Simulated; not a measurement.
# Hf3Rh5: one candidate structure, part 2 of 2

Where does Hf3Rh5 go from the start given, structure reported for this formula (Pbam, No. 55)?

DFT PBE, scalar-relativistic, plane waves, PAW. Earlier steps stand in the parts before.

## Step 4: The relaxation

input.yaml

```yaml
crystal:
  lattice:
    - [5.6065065104, 0.0, 0.0]
    - [0.0, 10.9081953923, 0.0]
    - [0.0, 0.0, 4.3130360486]
  atoms:
    - { symbol: Hf, position: [0.0, 0.0, 0.0] }
    - { symbol: Hf, position: [0.5, 0.5, 0.0] }
    - { symbol: Hf, position: [0.3423388416, 0.1450011473, 0.5] }
    - { symbol: Hf, position: [0.6576611584, 0.8549988527, 0.5] }
    - { symbol: Hf, position: [0.8423388416, 0.3549988527, 0.5] }
    - { symbol: Hf, position: [0.1576611584, 0.6450011473, 0.5] }
    - { symbol: Rh, position: [0.3183759117, 0.3919776851, 0.5] }
    - { symbol: Rh, position: [0.6816240883, 0.6080223149, 0.5] }
    - { symbol: Rh, position: [0.8183759117, 0.1080223149, 0.5] }
    - { symbol: Rh, position: [0.1816240883, 0.8919776851, 0.5] }
    - { symbol: Rh, position: [0.0, 0.5, 0.0] }
    - { symbol: Rh, position: [0.5, 0.0, 0.0] }
    - { symbol: Rh, position: [0.1001015904, 0.2435669768, 0.0] }
    - { symbol: Rh, position: [0.8998984096, 0.7564330232, 0.0] }
    - { symbol: Rh, position: [0.6001015904, 0.2564330232, 0.0] }
    - { symbol: Rh, position: [0.3998984096, 0.7435669768, 0.0] }
basis:
  ecutwfc: 420
kpoints:
  mp_grid: { grid: [8, 4, 10] }
hamiltonian:
  xc: pbe
scf:
  occupations: { method: gaussian, width: 0.1 }
output:
  forces: true
  stress: true
  eigenvalues: true
relax:
  adjacent_minimum: "off"
  f_tol: 0.01
  max_steps: 80
  cell: { stress_tol: 0.05 }
```

Launch:

```
> dft run input.yaml --threads 4 --pin off --max-ram 10240MiB --backend cpu --events-out ev --progress --plain --runs-dir out
```

The program printed:

```text
Warning: RAYON_NUM_THREADS=4 ignored (pool sized by the plan → 4); use --threads N
Engine: dft, x86_64-unknown-linux-gnu
Pseudopotentials: kind: paw
Pseudopotential: Hf, paw, valence charge 26, recommended cutoff 420 eV (normal), Hf.paw
Pseudopotential: Rh, paw, valence charge 17, recommended cutoff 420 eV (normal), Rh.paw
Functional definition: PBE
  parameter kappa = 0.804
  parameter beta = 0.06672455060314922
  exchange = pbe_x(kappa = kappa, mu = beta*pi^2/3)
  correlation = pbe_c(beta = beta)
Crystal: 16 atoms, lattice volume = 263.772 Å³
Basis set: ecut = 420 eV, 5169 PW (Γ), exchange–correlation on 80×150×60 points (8 copies of the dense FFT grid, shifted against one another)
Bands: 196, of which v1, the nominal top of the filled ones, is band 163 counted from 1 (162 counted from 0)
Symmetry: 8 space group operations
Space group: Pbam (ITA 55), of the structure as read, at distance tolerance 6.4e-5 Å
k-points: 90 of 320
Non-local potential: Hf, projectors of the file, l = 0: 3, l = 1: 2, l = 2: 2, l = 3: 3
Non-local potential: Rh, projectors of the file, l = 0: 3, l = 1: 2, l = 2: 2, l = 3: 1
PAW form: soft (Blöchl's): semilocal exchange-correlation on the pseudo side does not see the compensation charge
PAW one-centre angular grid: Hf, 590 points (default); XC on 64 Gauss nodes
PAW one-centre angular grid: Rh, 590 points (default); XC on 64 Gauss nodes
Initial density: superposition of atomic densities (neutral atoms: chi_scale 0, normalization atom), corrected by the library's trained network
Initial wavefunctions: pseudopotential atomic-orbital guess
Functional: x = pbe(κ = 0.804, μ = 0.2195149727645171), c = pbe(β = 0.06672455060314922)
SCF iter   1: F=—  HF=-158371.142147 eV  |F-HF|=—  |Δ(HF+E_count)|=         —  Δρ=6.51e-3  dr2=1.09e-1  ethr=1.77e-3  ⟨swp⟩=5.0  Hψ=50958  notcnv=0  defer=281
preconditioner: auto → Kerker (q_TF=auto, 2.826 Å⁻¹)  [metal: Δε(μ)=0.001 eV  Ē_g=13.288 eV  σ=0.100 eV  W_gap=0.00  n_scr=94 (ndim 8)  ℏωp=35.0 eV  f_vac=0.000  D(μ)=6.76/eV (n_scr^D=42)]
SCF iter   2: F=—  HF=-158371.141642 eV  |F-HF|=—  |Δ(HF+E_count)|=   5.04e-4  Δρ=3.10e-3  dr2=3.05e-2  ethr=3.33e-5  ⟨swp⟩=2.0  Hψ=23033  notcnv=0  defer=648
SCF iter   3: F=—  HF=-158371.138587 eV  |F-HF|=—  |Δ(HF+E_count)|=   3.06e-3  Δρ=6.42e-4  dr2=2.17e-3  ethr=9.34e-6  ⟨swp⟩=2.0  Hψ=20150  notcnv=0  defer=648
SCF iter   4: F=—  HF=-158371.138404 eV  |F-HF|=—  |Δ(HF+E_count)|=   1.83e-4  Δρ=2.27e-4  dr2=1.22e-4  ethr=6.65e-7  ⟨swp⟩=2.0  Hψ=28728  notcnv=0  defer=648
SCF iter   5: F=—  HF=-158371.138235 eV  |F-HF|=—  |Δ(HF+E_count)|=   1.69e-4  Δρ=1.00e-4  dr2=2.91e-5  ethr=3.74e-8  ⟨swp⟩=3.0  Hψ=29780  notcnv=0  defer=648
SCF iter   6: F=—  HF=-158371.137729 eV  |F-HF|=—  |Δ(HF+E_count)|=   5.06e-4  Δρ=5.25e-5  dr2=6.90e-6  ethr=8.93e-9  ⟨swp⟩=2.0  Hψ=28733  notcnv=0  defer=648
SCF iter   7: F=—  HF=-158371.137729 eV  |F-HF|=—  |Δ(HF+E_count)|=   3.70e-7  Δρ=1.18e-5  dr2=4.73e-7  ethr=2.12e-9  ⟨swp⟩=2.0  Hψ=28644  notcnv=0  defer=649
SCF iter   8: F=-158371.137729 eV  HF=-158371.137729 eV  |F-HF|=7.53e-8  |Δ(HF+E_count)|=   3.19e-8  Δρ=4.71e-6  dr2=8.33e-8  ethr=3.07e-11  ⟨swp⟩=8.4  Hψ=74968  notcnv=0
SCF 1 converged in 8 iterations: F = -158371.137729 eV  dr2 = 8.33e-8
relax step   1: F+E_penalty+E_count = -158371.13772871 eV  Δ(F+E_penalty+E_count) = +0.000e0 eV  max|allowed force component| = 7.571e-2 eV/Å  Δτ_max = 0.0000 Å  P = -0.183 GPa  Ω = 263.772 Å³  (8 SCF iters, dr2 threshold 1.00e-7 eV, accepted)
[... 14 lines left out ...]
relax step   2: F+E_penalty+E_count = -158371.13988125 eV  Δ(F+E_penalty+E_count) = -2.153e-3 eV  max|allowed force component| = 7.968e-2 eV/Å  Δτ_max = 0.0234 Å  P = +0.259 GPa  Ω = 263.350 Å³  energy of the carried Pulay correction = +2.400e-4 eV  (7 SCF iters, dr2 threshold 1.14e-6 eV, accepted)
[... 12 lines left out ...]
relax step   3: F+E_penalty+E_count = -158371.14344789 eV  Δ(F+E_penalty+E_count) = -3.567e-3 eV  max|allowed force component| = 6.850e-3 eV/Å  Δτ_max = 0.0092 Å  P = -0.015 GPa  Ω = 263.623 Å³  energy of the carried Pulay correction = +8.485e-5 eV  (7 SCF iters, dr2 threshold 6.62e-7 eV, accepted)
[... 10 lines left out ...]
relax step   4: F+E_penalty+E_count = -158371.14337049 eV  Δ(F+E_penalty+E_count) = +7.740e-5 eV  max|allowed force component| = 6.754e-3 eV/Å  Δτ_max = 0.0000 Å  P = -0.014 GPa  Ω = 263.623 Å³  stress off target by 1.66e-2 GPa  SCF on the basis re-selected at this cell (its energy is not comparable with the rows above)  (6 SCF iters)
basis re-selected at this cell: Δ(F+E_penalty+E_count) = +7.740e-5 eV, ΔP = +0.001 GPa vs the last step (what re-selecting the basis moved, of the pressure what is left beyond the Pulay correction that the steps carried, after the strain that the cell walked since its last selection, with what the two solves' SCF thresholds leave and, on support functions, any second-order correction that the steps lacked; it is no measure of the basis error at this ecutwfc). This SCF's stress stands 1.66e-2 GPa from its target on what of the cell is left free (relax.cell.stress_tol is 5.00e-2 GPa) and its largest allowed force component is 6.75e-3 eV/Å (relax.f_tol is 1.00e-2 eV/Å): within both
SCF converged after 6 iterations
Free energy (F): -158371.143370 eV
Harris-Foulkes:  -158371.143370 eV  (|F-HF|=2.91e-11)
Internal energy: -158371.108657 eV  (E = F + TS)
E sigma→0 (E₀):  -158371.126014 eV
Entropy (-TS):   -0.034713 eV (-2.170 meV/atom)
Fermi energy:    21.647651 eV
--- Per-component energies (eV) ---
  E_band       = -424.516417
  E_kinetic    = 8293.231469
  E_local      = -45407.584545  (includes V_loc(G=0)·N_el)
  E_nonlocal   = -3905.868898
  E_hartree    = 19592.630367
  E_xc         = -4027.070086
  E_vxc        = -4392.286785  (∫ρ·V_xc dr)
  E_paw        = -77446.134326  (= ΣΔE_a)
  E_vpaw       = 5802.722323  (= ΣTr[D̂ρ^β])
  E_aug_tail   = 0.008823  (compensation charges beyond the density's cutoff)
  E_ewald      = -55470.321461
  E_smearing   = -0.034713  (= −TS)
  E_closure    = -0.000000  (closes the sum)
  Σ components = -158371.143370   (vs F -158371.143370, Δ=0.00e0)
--- Forces (eV/Å), atoms counted from 1 ---
  atom   1  Hf     0.00000000     0.00000000     0.00000000
  atom   2  Hf     0.00000000     0.00000000     0.00000000
  atom   3  Hf     0.00280285    -0.00273411     0.00000000
  atom   4  Hf    -0.00280285     0.00273411     0.00000000
  atom   5  Hf     0.00280285     0.00273411     0.00000000
  atom   6  Hf    -0.00280285    -0.00273411     0.00000000
  atom   7  Rh     0.00100971     0.00675385     0.00000000
  atom   8  Rh    -0.00100971    -0.00675385     0.00000000
  atom   9  Rh     0.00100971    -0.00675385     0.00000000
  atom  10  Rh    -0.00100971     0.00675385     0.00000000
  atom  11  Rh     0.00000000     0.00000000     0.00000000
  atom  12  Rh     0.00000000     0.00000000     0.00000000
  atom  13  Rh    -0.00278895     0.00095632     0.00000000
  atom  14  Rh     0.00278895    -0.00095632     0.00000000
  atom  15  Rh    -0.00278895    -0.00095632     0.00000000
  atom  16  Rh     0.00278895     0.00095632     0.00000000
  max |Σ_I F_I| component: 1.95e-18 eV/Å
--- Stress (GPa, compression-positive) ---
       -0.016521       0.000000       0.000000
        0.000000      -0.009216       0.000000
        0.000000       0.000000      -0.016613
  P = ⅓ Tr σ = -0.0141 GPa (-0.141 kbar)
--- Band table (eV; the first three rows and the last of 90) ---
  k-point 0: bands = ["-56.5725", "-56.5716", "-56.5655", "-56.5647", "-56.5593", "-56.5592", "-56.4579", "-56.4576", "-56.4375", "-56.4373", "-40.3301", "-40.3288", "-40.3277", "-40.3259", "-40.1198", "-40.1198", "-24.5591", "-24.5547", "-24.5532", "-24.5495", "-24.5452", "-24.5446", "-24.5163", "-24.5122", "-24.5108", "-24.5106", "-24.5078", "-24.4968", "-24.4935", "-24.4752", "-24.4621", "-24.4474", "-24.4436", "-24.4378", "-24.4299", "-24.4019", "-24.3940", "-24.3935", "-24.3754", "-24.3748", "-24.3613", "-24.3579", "-24.3142", "-24.3127", "-24.1763", "-24.1762", "-9.0877", "-9.0735", "-9.0458", "-9.0445", "-9.0378", "-9.0278", "-9.0172", "-9.0126", "-9.0042", "-8.9754", "-8.9692", "-8.9648", "-8.8249", "-8.8232", "-8.8057", "-8.8047", "-8.7954", "-8.7938", "9.7142", "9.7150", "9.7159", "9.7161", "9.7171", "9.7172", "9.7179", "9.7179", "9.7180", "9.7186", "9.7219", "9.7232", "9.7241", "9.7252", "9.7253", "9.7263", "9.7270", "9.7279", "9.7284", "9.7289", "9.7301", "9.7306", "9.7307", "9.7309", "9.7321", "9.7323", "9.7329", "9.7345", "9.9358", "9.9360", "9.9360", "9.9360", "9.9461", "9.9462", "9.9477", "9.9482", "9.9517", "9.9522", "9.9627", "9.9631", "9.9685", "9.9687", "14.1076", "15.6499", "15.7607", "16.5921", "16.6835", "16.7379", "17.1247", "17.1358", "17.3865", "17.4128", "17.4441", "17.5454", "17.6947", "17.7458", "17.7741", "17.7961", "17.8332", "17.9278", "17.9638", "18.0570", "18.1555", "18.1973", "18.2920", "18.6397", "18.6628", "18.7982", "18.8018", "18.8103", "18.8366", "19.1006", "19.1127", "19.1320", "19.1523", "19.1916", "19.3712", "19.5277", "19.6349", "19.7015", "19.7731", "19.7883", "20.0189", "20.0314", "20.0436", "20.0462", "20.0979", "20.2189", "20.3003", "20.3037", "20.7358", "20.7928", "20.8906", "21.2642", "21.2794", "21.3704", "21.5358", "21.5406", "21.6033", "21.6798", "21.9498", "22.5731", "23.1097", "23.1384", "23.5457", "23.6197", "23.6328", "23.7519", "23.7680", "23.8518", "23.9422", "23.9682", "24.1657", "24.4877", "24.5040", "25.2641", "25.2713", "25.4629", "25.6153", "25.6881", "25.7848", "25.7928", "25.8683", "25.8988", "26.6446", "26.7522", "27.0620", "27.1069", "27.1093", "27.1463", "27.1480", "27.7606"]
[... 3 lines left out ...]
--- Relaxed structure (3 steps of the walk, 3 accepted, 1 SCFs on fresh bases) ---
  F+E_penalty+E_count = -158371.14337049 eV   max|allowed force component| = 6.754e-3 eV/Å   (the final SCF, on the basis selected at the relaxed cell)
  cell:  # Å, volume = 263.6226 Å³
    - [5.616916377125819, 0.0, 0.0]
    - [0.0, 10.927103462485164, 0.0]
    - [0.0, 0.0, 4.295163098741818]
  atoms:
    - { symbol: Hf, position: [3.867656875005221e-20, 1.4909003737467427e-20, 0.0] }
    - { symbol: Hf, position: [0.5, 0.5, 0.0] }
    - { symbol: Hf, position: [0.3418431980879331, 0.14545172340537904, 0.49999999999999994] }
    - { symbol: Hf, position: [0.6581568019120668, 0.8545482765946212, 0.49999999999999994] }
    - { symbol: Hf, position: [0.8418431980879334, 0.35454827659462096, 0.49999999999999994] }
    - { symbol: Hf, position: [0.15815680191206688, 0.645451723405379, 0.49999999999999994] }
    - { symbol: Rh, position: [0.31606198917526807, 0.39254122210182096, 0.49999999999999994] }
    - { symbol: Rh, position: [0.6839380108247319, 0.607458777898179, 0.49999999999999994] }
    - { symbol: Rh, position: [0.8160619891752681, 0.10745877789817897, 0.49999999999999994] }
    - { symbol: Rh, position: [0.18393801082473193, 0.8925412221018212, 0.49999999999999994] }
    - { symbol: Rh, position: [3.867656875005214e-20, 0.5, 0.0] }
    - { symbol: Rh, position: [0.5, 1.4909003737467358e-20, 0.0] }
    - { symbol: Rh, position: [0.09915188752681486, 0.2428123946594226, 0.0] }
    - { symbol: Rh, position: [0.9008481124731851, 0.7571876053405775, 0.0] }
    - { symbol: Rh, position: [0.5991518875268149, 0.25718760534057744, 0.0] }
    - { symbol: Rh, position: [0.40084811247318514, 0.7428123946594226, 0.0] }
```

It took 9.6 min on 4 threads of AMD EPYC 7R43 (Zen 3), shared host; peak memory 3.6 GiB.

The steps of the relaxation:

```csv
step,energy from step 1 (eV/cell),largest force component (eV/Å),pressure (GPa),volume (Å³)
1,0.0000,0.0757,-0.18,263.77
2,-0.0022,0.0797,0.26,263.35
3,-0.0057,0.0069,-0.01,263.62
4,-0.0056,0.0068,-0.01,263.62
```

Step 1 is the start. Step 4 repeats the geometry before it on a plane-wave basis chosen anew for that cell, so its energy need not be comparable with the rows above.

|  | before | after | change |
| --- | --- | --- | --- |
| a (Å) | 5.607 | 5.617 | +0.2 % |
| b (Å) | 10.908 | 10.927 | +0.2 % |
| c (Å) | 4.313 | 4.295 | -0.4 % |
| volume (Å³/atom) | 16.49 | 16.48 | -0.1 % |
| shortest distance (Å) | 2.660 | 2.657 | -0.1 % |
| space group (0.01 Å) | Pbam | Pbam | same |

The run keeps the 8 symmetry operations of the start, so it could not have lowered the symmetry.

## Step 5: Changed: ecutwfc 22.0 Ry

input.yaml

```yaml
crystal:
  lattice:
    - [5.6169163771, 0.0, 0.0]
    - [0.0, 10.9271034625, 0.0]
    - [0.0, 0.0, 4.2951630987]
  atoms:
    - { symbol: Hf, position: [0.0, 0.0, 0.0] }
    - { symbol: Hf, position: [0.5, 0.5, 0.0] }
    - { symbol: Hf, position: [0.3418431981, 0.1454517234, 0.5] }
    - { symbol: Hf, position: [0.6581568019, 0.8545482766, 0.5] }
    - { symbol: Hf, position: [0.8418431981, 0.3545482766, 0.5] }
    - { symbol: Hf, position: [0.1581568019, 0.6454517234, 0.5] }
    - { symbol: Rh, position: [0.3160619892, 0.3925412221, 0.5] }
    - { symbol: Rh, position: [0.6839380108, 0.6074587779, 0.5] }
    - { symbol: Rh, position: [0.8160619892, 0.1074587779, 0.5] }
    - { symbol: Rh, position: [0.1839380108, 0.8925412221, 0.5] }
    - { symbol: Rh, position: [0.0, 0.5, 0.0] }
    - { symbol: Rh, position: [0.5, 0.0, 0.0] }
    - { symbol: Rh, position: [0.0991518875, 0.2428123947, 0.0] }
    - { symbol: Rh, position: [0.9008481125, 0.7571876053, 0.0] }
    - { symbol: Rh, position: [0.5991518875, 0.2571876053, 0.0] }
    - { symbol: Rh, position: [0.4008481125, 0.7428123947, 0.0] }
basis:
  ecutwfc: "22.0 Ry"
kpoints:
  mp_grid: { grid: [8, 4, 10] }
hamiltonian:
  xc: pbe
scf:
  occupations: { method: gaussian, width: 0.1 }
output:
  forces: true
  eigenvalues: true
  stress: true
```

Launch:

```
> dft run input.yaml --threads 4 --pin off --max-ram 10240MiB --backend cpu --events-out ev --progress --plain --runs-dir out
```

The program printed, shortened:

```text
Warning: basis.ecutwfc = 299.325248705868 eV is below the records' recommended 420 eV, and the density's cutoff is lower with it unless basis.ecutrho_ratio is high enough to keep the records' density cutoff: compare with a run at a higher cutoff
Warning: RAYON_NUM_THREADS=4 ignored (pool sized by the plan → 4); use --threads N
[...]
[... 4 set-up lines as earlier in the session ...]
[...]
Crystal: 16 atoms, lattice volume = 263.623 Å³
Basis set: ecut = 299.325248705868 eV, 3069 PW (Γ), exchange–correlation on 64×128×50 points (8 copies of the dense FFT grid, shifted against one another)
Bands: 196, of which v1, the nominal top of the filled ones, is band 163 counted from 1 (162 counted from 0)
[... 2 set-up lines as earlier in the session ...]
k-points: 90 of 320
[...]
SCF iter   9: F=-158368.779146 eV  HF=-158368.779146 eV  |F-HF|=1.09e-8  |Δ(HF+E_count)|=   1.22e-7  Δρ=2.32e-6  dr2=1.60e-8  ethr=3.07e-11  ⟨swp⟩=3.8  Hψ=46607  notcnv=0
[...]
SCF converged after 9 iterations
Free energy (F): -158368.779146 eV
[...]
E sigma→0 (E₀):  -158368.761995 eV
Entropy (-TS):   -0.034301 eV (-2.144 meV/atom)
Fermi energy:    21.640899 eV
[...]
--- Forces (eV/Å), atoms counted from 1 ---
  atom   1  Hf     0.00000000    -0.00000000     0.00000000
  atom   2  Hf     0.00000000     0.00000000     0.00000000
  atom   3  Hf    -0.01819313    -0.02953589     0.00000000
  atom   4  Hf     0.01819313     0.02953589     0.00000000
  atom   5  Hf    -0.01819313     0.02953589     0.00000000
  atom   6  Hf     0.01819313    -0.02953589     0.00000000
  atom   7  Rh    -0.00801124     0.00057789     0.00000000
  atom   8  Rh     0.00801124    -0.00057789     0.00000000
[...]
--- Stress (GPa, compression-positive) ---
        0.291352       0.000000       0.000000
        0.000000       0.377670       0.000000
        0.000000       0.000000       0.367086
  P = ⅓ Tr σ = 0.3454 GPa (3.454 kbar)
--- Band table (eV; the first three rows and the last of 90) ---
[...]
```

Wall time 97 s (4 threads of AMD EPYC 7R43 (Zen 3), shared host); peak memory 2.4 GiB.

| run | ending | energy change | pressure (GPa) | gap (eV) | force (eV/Å) | cycles | time |
| --- | --- | --- | --- | --- | --- | --- | --- |
| step 4 | converged | 0 | 0.0 | 0.00 | 0.01 | - | 9.6 min |
| variant | converged | +147.8 meV/atom | 0.3 | 0.00 | 0.06 | 9 | 97 s |

Changing the cutoff moves the energy by +147.8 meV/atom, and the pressure goes from 0.0 to 0.3 GPa and the largest force goes from 0.01 to 0.06 eV/Å. The lower cutoff gives the higher energy: the smaller basis describes the state less well. The log warns that the cutoff is under what these potentials recommend, so the shift is basis error. These settings are too coarse to quote as the system's properties.

## Step 6: Results

This closing draws on all 2 parts. Changes of volume or cell count from the first structure of part 1.

Formation energies count from the elements, computed with the same settings in runs not shown here.

```
                          quantity                                                                       value
                              cell  a = 5.617 Å, b = 10.927 Å, c = 4.295 Å, α = 90.00°, β = 90.00°, γ = 90.00°
                       space group                                                               Pbam (No. 55)
                            volume                                                               16.48 Å³/atom
                   gap on the mesh                                                                none (metal)
formation energy from the elements                                                              -0.879 eV/atom
```

The space group stayed Pbam, and from the first guess the volume went from 15.90 to 16.48 Å³/atom. With -0.88 eV/atom it lies under the elements, which doesn't yet make it stable against other compounds of them. The runs treat Hf without spin-orbit coupling.
